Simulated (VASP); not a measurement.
# MnS (Browneite) (F-43m) in VASP: notebook

Runs on MnS (Browneite). Level: PBE. Tasks: single point.

All numbers are computed with VASP 6.6.1; they aren't measurements. Logs are shortened: lines on timing, memory, paths and dates and some standing lists are left out, and cuts for length are marked.

**1. Starting point**

It takes space group F-43m (No. 216, cubic). The conventional cell has a = 5.600 Å, b = 5.600 Å, c = 5.600 Å, α = 90.00°, β = 90.00°, γ = 90.00°. Around Mn (site symmetry -43m) lie 4 S at 2.42 Å. S (site symmetry -43m) has 4 Mn at 2.42 Å as nearest neighbours.

**2. Single point, PBE**

INCAR

```
SYSTEM = MnS
  ALGO = Normal
  EDIFF = 1E-6
  ENCUT = 520
  GGA = PE
  ISIF = 2
  ISMEAR = 0
  LASPH = .True.
  LCHARG = .True.
  LELF = .True.
  LREAL = .False.
  LVHAR = .True.
  LWAVE = .False.
  NBANDS = 16
  NELM = 100
  PREC = Accurate
  SIGMA = 0.05
```

KPOINTS

```
k-points
0
Gamma
  10 10 10
  0 0 0
```

POSCAR

```
MnS
1.0
    0.0000000000      2.8000000000      2.8000000000
    2.8000000000      0.0000000000      2.8000000000
    2.8000000000      2.8000000000      0.0000000000
Mn S
1 1
Direct
    0.0000000000      0.0000000000      0.0000000000
    0.2500000000      0.2500000000      0.2500000000
```

Potentials or basis: VASP PAW PBE potentials, release 64 (Mn_pv, S).

Run with:

```bash
$ cat potpaw_PBE.64/Mn_pv/POTCAR potpaw_PBE.64/S/POTCAR > POTCAR
$ mpirun -np 1 vasp_std > vasp.out
```

OUTCAR:

```text
SYSTEM = MnS
   EDIFF = 1E-6
   ENCUT = 520
   GGA = PE
   ISIF = 2
   ISMEAR = 0
   LASPH = .True.
   LREAL = .False.
   NELM = 100
   PREC = Accurate

 ion  position               nearest neighbor table
   1  0.000  0.000  0.000-   2 2.42   2 2.42   2 2.42   2 2.42
   2  0.250  0.250  0.250-   1 2.42   1 2.42   1 2.42   1 2.42

  LATTYP: Found a face centered cubic cell.
 ALAT       =     5.6000000000

  Lattice vectors:

 A1 = (   0.0000000000,   2.8000000000,   2.8000000000)
 A2 = (   2.8000000000,   0.0000000000,   2.8000000000)
 A3 = (   2.8000000000,   2.8000000000,   0.0000000000)

Analysis of symmetry for initial positions (statically):
=====================================================================
 Subroutine PRICEL returns:
 Original cell was already a primitive cell.

 Routine SETGRP: Setting up the symmetry group for a
 face centered cubic supercell.

 Subroutine GETGRP returns: Found 24 space group operations
 (whereof 24 operations were pure point group operations)
 out of a pool of 48 trial point group operations.

The static configuration has the point symmetry T_d .

Analysis of symmetry for dynamics (positions and initial velocities):
=====================================================================
 Subroutine PRICEL returns:
 Original cell was already a primitive cell.

 Routine SETGRP: Setting up the symmetry group for a
 face centered cubic supercell.

 Subroutine GETGRP returns: Found 24 space group operations
 (whereof 24 operations were pure point group operations)
 out of a pool of 48 trial point group operations.

The dynamic configuration has the point symmetry T_d .

 Subroutine INISYM returns: Found 24 space group operations
 (whereof 24 operations are pure point group operations),
 and found     1 'primitive' translations

----------------------------------------------------------------------------------------

                                     Primitive cell

  volume of cell :      43.9040

  direct lattice vectors                    reciprocal lattice vectors
     0.000000000  2.800000000  2.800000000    -0.178571429  0.178571429  0.178571429
     2.800000000  0.000000000  2.800000000     0.178571429 -0.178571429  0.178571429
     2.800000000  2.800000000  0.000000000     0.178571429  0.178571429 -0.178571429

  length of vectors
     3.959797975  3.959797975  3.959797975     0.309294787  0.309294787  0.309294787

  position of ions in fractional coordinates (direct lattice)
     0.000000000  0.000000000  0.000000000
     0.250000000  0.250000000  0.250000000

  ion indices of the primitive-cell ions
   primitive index   ion index
                 1           1
                 2           2

----------------------------------------------------------------------------------------

 KPOINTS: k-points

Automatic generation of k-mesh.
 Grid dimensions read from file:
 generate k-points for:   10   10   10

 Generating k-lattice:

  Cartesian coordinates                     Fractional coordinates (reciprocal lattice)
    -0.017857143  0.017857143  0.017857143     0.100000000  0.000000000  0.000000000
     0.017857143 -0.017857143  0.017857143     0.000000000  0.100000000  0.000000000
     0.017857143  0.017857143 -0.017857143     0.000000000  0.000000000  0.100000000

  Length of vectors
     0.030929479  0.030929479  0.030929479

  Shift w.r.t. Gamma in fractional coordinates (k-lattice)
     0.000000000  0.000000000  0.000000000

 Subroutine IBZKPT returns following result:
 ===========================================

 Found     47 irreducible k-points:

 Following reciprocal coordinates:
            Coordinates               Weight
  0.000000  0.000000  0.000000      1.000000
  0.100000  0.000000  0.000000      8.000000
  0.200000  0.000000  0.000000      8.000000
  0.300000  0.000000  0.000000      8.000000
  0.400000  0.000000  0.000000      8.000000
  0.500000  0.000000  0.000000      4.000000
[... 16 lines left out ...]
  0.300000  0.300000  0.000000      6.000000
  0.400000  0.300000  0.000000     24.000000
 [... further k-points ...]
   k-points           NKPTS =     47   k-points in BZ     NKDIM =     47   number of bands    NBANDS=     16
   number of dos      NEDOS =    301   number of ions     NIONS =      2
   total plane-waves  NPLWV =  27000
   dimension x,y,z NGX =    30 NGY =   30 NGZ =   30
   dimension x,y,z NGXF=    60 NGYF=   60 NGZF=   60
   ions per type =               1   1
   NGX,Y,Z   is equivalent  to a cutoff of  12.60, 12.60, 12.60 a.u.
   NGXF,Y,Z  is equivalent  to a cutoff of  25.19, 25.19, 25.19 a.u.
 SYSTEM =  MnS
   PREC   = accura    normal or accurate (medium, high low for compatibility)
   ISTART =      0    job   : 0-new  1-cont  2-samecut
   ICHARG =      2    charge: 1-file 2-atom 10-const
   ISPIN  =      1    spin polarized calculation?
   LNONCOLLINEAR =      F non collinear calculations
   LSORBIT =      F    spin-orbit coupling
   LASPH  =      T    aspherical Exc in radial PAW
   ENCUT  =  520.0 eV  38.22 Ry    6.18 a.u.   7.36  7.36  7.36*2*pi/ulx,y,z
   NELM   =    100;   NELMIN=  2; NELMDL= -5     # of ELM steps
   EDIFF  = 0.1E-05   stopping-criterion for ELM
   LREAL  =      F    real-space projection
   EDIFFG = 0.1E-04   stopping-criterion for IOM
   NSW    =      0    number of steps for IOM
   IBRION =     -1    ionic relax: 0-MD 1-quasi-New 2-CG
   NFREE  =      0    steps in history (QN), initial steepest desc. (CG)
   ISIF   =      2    stress and relaxation
   ISYM   =      2    0-nonsym 1-usesym 2-fastsym
   POTIM  = 0.5000    time-step for ionic-motion
   TEBEG  =    0.0;   TEEND  =   0.0 temperature during run
   PSTRESS=    0.0 pullay stress
   NELECT =      19.0000    total number of electrons
   NUPDOWN=      -1.0000    fix difference up-down
   EMIN   =  10.00;   EMAX   =-10.00  energy-range for DOS
   EFERMI =   0.00;   METHOD = LEGACY
   ISMEAR =     0;   SIGMA  =   0.05  broadening in eV -4-tet -1-fermi 0-gaus
   EFERMI_NEDOS =   21; number of points for ismear=-14 and -15
   IALGO  =     38    algorithm
   IMIX   =      4    mixing-type and parameters
     AMIX     =   0.40;   BMIX     =  1.00
     AMIX_MAG =   1.60;   BMIX_MAG =  1.00
  volume/ion in A,a.u.               =      21.95       148.14
  Fermi-wavevector in a.u.,A,eV,Ry     =   1.238297  2.340041 20.862879  1.533378
  Thomas-Fermi vector in A             =   2.372828
   LORBIT       =      0    0 simple, 1 ext, 2 COOP (PROOUT), +10 PAW based schemes
   GGA     = PE    functional components
   LHFCALC =     F    Hartree Fock is set to
   AEXX    =    0.0000 exact exchange contribution
   IVDW    =     0    specifies the selected vdW correction
   LEPSILON=     F    determine dielectric tensor
   LRPA    =     F    only Hartree local field effects (RPA)
 non-spin polarized calculation
 Gauss-broadening in eV      SIGMA  =   0.05
  energy-cutoff  :      520.00
  volume of cell :       43.90
 maximum number of plane-waves:      1243
 NGX is ok and might be reduce to    30
   NGX = 15   NGY = 15   NGZ = 15

 number of electron      18.9999990 magnetization

 Free energy of the ion-electron system (eV)
  ---------------------------------------------------
  ext. energy  EPLUGINS =         0.00000000
  ---------------------------------------------------
  free energy    TOTEN  =       -12.49684031 eV

  energy without entropy =      -12.49107303  energy(sigma->0) =      -12.49395667

 E-fermi :   3.7680     XC(G=0):  -9.4242

 val. band max:        3.7666376876   @ k =  -0.3000   0.3000   0.1000
 cond. band min:       3.7695119389   @ k =   0.5000   0.3000   0.1000
 fundamental gap:      0.0028742513
 Fermi energy:         3.7680131861

 k-point     1 :       0.0000    0.0000    0.0000
  band No.  band energies     occupation
      1     -43.9121      2.00000
      2     -43.9121      2.00000
      3     -43.9121      2.00000
      4      -9.7790      2.00000
      5       0.2965      2.00000
      6       0.2965      2.00000
[... 8 lines left out ...]
     15      10.7315      0.00000
     16      10.7315      0.00000

 k-point     2 :       0.1000    0.0000    0.0000
  band No.  band energies     occupation
      1     -43.9125      2.00000
      2     -43.9122      2.00000
      3     -43.9122      2.00000
      4      -9.7262      2.00000
      5       0.1205      2.00000
      6       0.3119      2.00000
[... 8 lines left out ...]
     15      10.8812      0.00000
     16      10.8812      0.00000

 k-point     3 :       0.2000    0.0000    0.0000
  band No.  band energies     occupation
      1     -43.9135      2.00000
      2     -43.9123      2.00000
      3     -43.9123      2.00000
      4      -9.5831      2.00000
      5      -0.2963      2.00000
      6       0.3496      2.00000
[... 8 lines left out ...]
     15      11.1837      0.00000
     16      11.1837      0.00000

 k-point     4 :       0.3000    0.0000    0.0000
  band No.  band energies     occupation
      1     -43.9147      2.00000
      2     -43.9125      2.00000
      3     -43.9125      2.00000
      4      -9.3954      2.00000
      5      -0.7552      2.00000
      6       0.3907      2.00000
[... 8 lines left out ...]
     15      11.3228      0.00000
     16      11.3228      0.00000
[... 324 lines left out ...]
 k-point    22 :      -0.2000    0.2000    0.0000
  band No.  band energies     occupation
      1     -43.9145      2.00000
      2     -43.9132      2.00000
      3     -43.9125      2.00000
      4      -9.3322      2.00000
      5      -0.6661      2.00000
      6       0.1434      2.00000
[... 8 lines left out ...]
     15      10.5982      0.00000
     16      11.6315      0.00000

 k-point    23 :       0.3000    0.3000    0.0000
  band No.  band energies     occupation
      1     -43.9147      2.00000
      2     -43.9131      2.00000
      3     -43.9131      2.00000
      4      -9.2699      2.00000
      5      -0.8163      2.00000
      6       0.3951      2.00000
[... 8 lines left out ...]
     15      12.3815      0.00000
     16      13.0363      0.00000

 k-point    24 :       0.4000    0.3000    0.0000
  band No.  band energies     occupation
      1     -43.9153      2.00000
      2     -43.9134      2.00000
      3     -43.9133      2.00000
      4      -9.1432      2.00000
      5      -0.9650      2.00000
      6       0.3451      2.00000
[... 8 lines left out ...]
     15      12.1657      0.00000
     16      13.3769      0.00000

 [... further k-points ...]

------------------------ aborting loop because EDIFF is reached ----------------------------------------

  FORCE on cell =-STRESS in cart. coord.  units (eV):
  Direction    XX          YY          ZZ          XY          YZ          ZX
  --------------------------------------------------------------------------------------
  -------------------------------------------------------------------------------------
  Total       -5.7391194     -5.7391194     -5.7391194      0.0000000     -0.0000000      0.0000000
  in kB     -209.4362012   -209.4362012   -209.4362012      0.0000000     -0.0000000      0.0000000
  external PRESSURE =    -209.4362012 kB  Pullay stress =       0.0000000 kB

 VOLUME and BASIS-vectors are now :
 -----------------------------------------------------------------------------
  energy-cutoff  :      520.00
  volume of cell :       43.90
      direct lattice vectors                 reciprocal lattice vectors
     0.000000000  2.800000000  2.800000000    -0.178571429  0.178571429  0.178571429
     2.800000000  0.000000000  2.800000000     0.178571429 -0.178571429  0.178571429
     2.800000000  2.800000000  0.000000000     0.178571429  0.178571429 -0.178571429

 POSITION                                       TOTAL-FORCE (eV/Angst)
 -----------------------------------------------------------------------------------
      0.00000      0.00000      0.00000        -0.000000     -0.000000     -0.000000
      1.40000      1.40000      1.40000         0.000000      0.000000      0.000000
 -----------------------------------------------------------------------------------
    total drift:                               -0.000001     -0.000001     -0.000001

  FREE ENERGIE OF THE ION-ELECTRON SYSTEM (eV)
  ---------------------------------------------------
  free  energy   TOTEN  =       -12.4968403053 eV

  energy  without entropy=      -12.4910730332  energy(sigma->0) =      -12.49395667
```

Run time: 30 s. Hardware: 1 thread of Intel Xeon Platinum 8259CL at 2.50GHz (Skylake/Cascade Lake), shared host; peak memory 0.18 GiB.

What came out:

```
Free energy            : -12.4968 eV
Pressure               : -20.9 GPa
Band gap on the k mesh : none (metal or under the smearing width)
```

Caveat: so large a pressure means that the cell lies far from this level's equilibrium, or that cutoff or potentials fall short; the run has no spin polarisation; semilocal functionals often make such compounds metallic where correlation or magnetic order opens a gap, which also shifts bond lengths. With open d or f shells a metallic result of PBE can be an artefact of self-interaction; +U or a hybrid may open a gap.

**3. Single point, PBE**

This run uses another cell than the first one, of 15.42 Å³/atom, 0.702 times its volume.

INCAR

```
SYSTEM = MnS
ALGO = Fast
EDIFF = 1E-6
ENCUT = 520
GGA = PE
ISIF = 2
ISMEAR = 0
LASPH = .True.
LCHARG = .False.
LREAL = .False.
LWAVE = .False.
NBANDS = 16
NELM = 100
PREC = Accurate
SIGMA = 0.05
```

KPOINTS is that of step 2.

POSCAR

```
MnS
1.0
    0.0000000000      2.4887531611      2.4887531611
    2.4887531611      0.0000000000      2.4887531611
    2.4887531611      2.4887531611      0.0000000000
Mn S
1 1
Direct
    0.0000000000      0.0000000000      0.0000000000
    0.2500000000      0.2500000000      0.2500000000
```

Potentials or basis: VASP PAW PBE potentials, release 64 (Mn_pv, S).

Run with:

```bash
$ cat potpaw_PBE.64/Mn_pv/POTCAR potpaw_PBE.64/S/POTCAR > POTCAR
$ mpirun -np 1 vasp_std > vasp.out
```

Run time: 26 s. Hardware: 1 thread of Intel Xeon Platinum 8259CL at 2.50GHz (Skylake/Cascade Lake), shared host; peak memory 0.16 GiB.

It converged, with:

* Free energy: -13.6782 eV
* Pressure: 0.6 GPa
* Band gap on the k mesh: none (metal or under the smearing width)

Levels at points of the mesh, in eV from the Fermi level:
| k point | band 5 | band 6 | band 7 | band 8 | band 9 | band 10 | band 11 | band 12 | band 13 | band 14 |
| --- | --- | --- | --- | --- | --- | --- | --- | --- | --- | --- |
| (0.00, 0.00, 0.00) | -4.59 | -4.59 | -4.59 | -0.69 | -0.69 | 3.63 | 3.63 | 3.63 | 3.72 | 7.91 |
| (0.50, 0.00, 0.00) | -6.52 | -4.32 | -4.32 | -0.45 | -0.45 | -0.25 | 1.92 | 1.92 | 5.47 | 8.60 |
| (0.50, 0.50, 0.00) | -6.58 | -3.98 | -3.98 | -1.60 | -0.14 | -0.05 | 0.31 | 0.31 | 5.49 | 6.80 |

Caveat: the run has no spin polarisation; semilocal functionals often make such compounds metallic where correlation or magnetic order opens a gap, which also shifts bond lengths.
